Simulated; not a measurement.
MnAu: the change of pressure and energy less free atoms with volume scale

Periodic Kohn-Sham DFT of a crystal at fixed atoms, scaled to volume_scale times the given cell; pressure positive in compression, energy less spherical unpolarised free atoms, largest_vzz the field gradient of largest size among the nuclei. The results are calculated, by an electronic-structure code.

The cell before it is scaled or strained (space group P4/mmm, No. 123):
```
MnAu
1.0
      3.1887     0.0000     0.0000
      0.0000     3.1887     0.0000
      0.0000     0.0000     3.3099
Mn Au
1 1
Direct
  0.50000 0.50000 0.50000
  0.00000 0.00000 0.00000
```

Settings of every row: method all-electron LAPW; functional PBE; relativity scalar; k mesh 10x10x10; filling fermi-dirac; smearing width 0.03 eV; basis error target 0.25 meV/atom; nucleus gaussian.

Atom:
```csv
element,start moment (bohr magneton)
Mn,4
Au,0
```

Limits: no spin-orbit coupling on heavy atoms; the cell comes from a prototype or a list of computed structures and needn't be the stable phase; with one magnetic atom in the cell only parallel moments are possible.

```csv
row,volume scale,V (Å³/atom),pressure (GPa),energy less free atoms (eV/atom),cell moment (bohr magneton)
1,0.9405,15.826,6.196,-6.2962,4.033
2,0.97,16.322,?,?,?
3,1,16.827,-1.012,-6.3114,4.194
4,1.03,17.332,-4.113,-6.3032,4.228
5,1.06,17.837,-6.78,-6.2859,4.243
```

Question: what pressure and energy less free atoms should row 2 give?

Worked fit of pressure. Take u = (V_r/V)^(2/3) − 1 with V_r = 17.08 Å³ an atom, which is twice the finite (Eulerian) strain; such expansions in the strain, on which the Birch-Murnaghan equation of state is built, carry the rest volume and the bulk modulus. The shown rows have u = 0.05215, 0.01, -0.00972, -0.0285. Least squares give pressure = −2.6065 + 154.621 × u + 272.92 × u² GPa; a straight line predicts inner rows, each left out in turn, worse (root mean square 0.27 against 0.06 GPa). The rows lie off it by -0.003, 0.021, -0.029, 0.012 (root mean square 0.019 GPa). The pressure vanishes at u = 0.0164, or V = 16.67 Å³ an atom, and there the bulk modulus at fixed shape and fractions is B = −V dP/dV = (2/3)(1 + u) dP/du = 111 GPa. Letting shape and atoms relax would as a rule lower it, by much in layered, chain or molecular crystals. The withheld row has u = 0.03073, so the fit gives −2.6065 + 154.621 × (0.03073) + 272.92 × (0.03073)² = 2.403 GPa.

The calculation gave 2.382 GPa. The fit lies 0.021 GPa (0.16 % of the column's range) above it; its largest miss of a shown row is 0.029 GPa.

Worked fit of energy less free atoms. Take u = (V_r/V)^(2/3) − 1 with V_r = 17.08 Å³ an atom, which is twice the finite (Eulerian) strain; such expansions in the strain, on which the Birch-Murnaghan equation of state is built, carry the rest volume and the bulk modulus. The shown rows have u = 0.05215, 0.01, -0.00972, -0.0285. Least squares give energy less free atoms = −6.30846 − 0.4279 × u + 12.718 × u² eV/atom; a straight line predicts inner rows, each left out in turn, worse (root mean square 0.013 against 0.0002 eV/atom). The rows lie off it by 0.0000, 0.0001, -0.0001, 0.0000. Its lowest point lies at u = 0.0168, or V = 16.66 Å³ an atom, and the curvature there gives the bulk modulus at fixed shape and fractions, B = (4/9)(1 + u)² E″(u)/V = 112 GPa. Letting shape and atoms relax would as a rule lower it, by much in layered, chain or molecular crystals. The withheld row has u = 0.03073, so the fit gives −6.30846 − 0.4279 × (0.03073) + 12.718 × (0.03073)² = -6.3096 eV/atom.

The calculation gave -6.3093 eV/atom. The fit lies 0.0003 eV/atom (1.2 % of the column's range) below it; its largest miss of a shown row is 0.0001 eV/atom.

The other values of row 2: cell moment 4.123 bohr magneton.

Cost: 5 timed runs behind this (inputs of 2 atoms) needed 1.7 to 2.2 min of wall time each (median 1.8 min), on one thread of Arm Neoverse V2. Launch command: `dft run input.yaml --threads 1 --pin off --max-ram 3072MiB --backend cpu --events-out ev --progress --plain --runs-dir out`. The hosts were shared, and the program was a development build.
